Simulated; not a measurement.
# PtSe$_{2}$: Pt interstitial

These are results of DFT PBE, scalar-relativistic, plane waves, PAW, not measurements. (420 eV cutoff, 2×2×2 k-mesh, shifted by half a step, Gaussian smearing of 0.01 eV, collinear spin in charge +1 alone)

Host crystal, relaxed:

```
Pt Se
1.0
     3.75156    0.00000    0.00000
    -1.87578    3.24895    0.00000
     0.00000    0.00000    6.50133
Pt Se
1 2
Direct
  0.00000 0.00000 0.00000
  0.66667 0.33333 0.79903
  0.33333 0.66667 0.20097
```

Supercell of 27 atoms, rows in host cell vectors: -2 -1 1; 1 -1 1; 1 2 1. Atoms relax at the host's cell from a start displaced at random by 0.06 Å near the defect, so other minima may exist. The cell is small, so energies carry finite-size errors of tenths of an eV. The host's Kohn–Sham gap is 0.82 eV.

Spin-orbit coupling is left out, which matters for the bands and energies of heavy elements. Starting moments were lost in some runs.

Defect: Pt interstitial at (0.250, 0.500, 0.571) of the host cell, charge +2.

Give the relaxed supercell.

```
CELL_PARAMETERS angstrom
-5.62734 -3.24895 6.50133
5.62734 -3.24895 6.50133
0.00000 6.49789 6.50133
ATOMIC_POSITIONS crystal
Pt 0.66536 0.33477 0.00330
Pt 0.66761 0.00548 0.33527
Pt 0.33342 0.66667 0.00321
Pt 0.00116 0.00245 0.00212
Pt 0.32298 0.32432 0.32968
Pt 0.66725 0.66862 0.66844
Pt 0.32894 0.99687 0.67046
Pt 0.00413 0.66891 0.33507
Pt 0.99550 0.33031 0.67040
Se 0.71564 0.71698 0.37838
Se 0.70756 0.37972 0.71527
Se 0.37216 0.03096 0.38443
Se 0.02967 0.37331 0.38432
Se 0.37839 0.70893 0.71524
Se 0.71218 0.04569 0.04741
Se 0.37723 0.37852 0.03929
Se 0.04070 0.04206 0.71526
Se 0.04440 0.71348 0.04727
Se 0.61087 0.29268 0.29205
Se 0.61904 0.95778 0.62489
Se 0.29130 0.61217 0.29196
Se 0.96473 0.96612 0.28749
Se 0.28440 0.28579 0.62022
Se 0.62217 0.62351 0.95764
Se 0.29002 0.95611 0.95781
Se 0.95644 0.62041 0.62474
Se 0.95480 0.29136 0.95778
Pt 0.12787 0.12897 0.29937
```
Around the defect: 1 Se at 2.41 Å, 2 Se at 2.44 Å, 1 Pt at 2.94 Å. The run ended with a moment of 0.00 μB (no spin polarisation).

Cost: 4 runs of about 76 core-minutes in all, on Arm Neoverse V2 (shared hosts).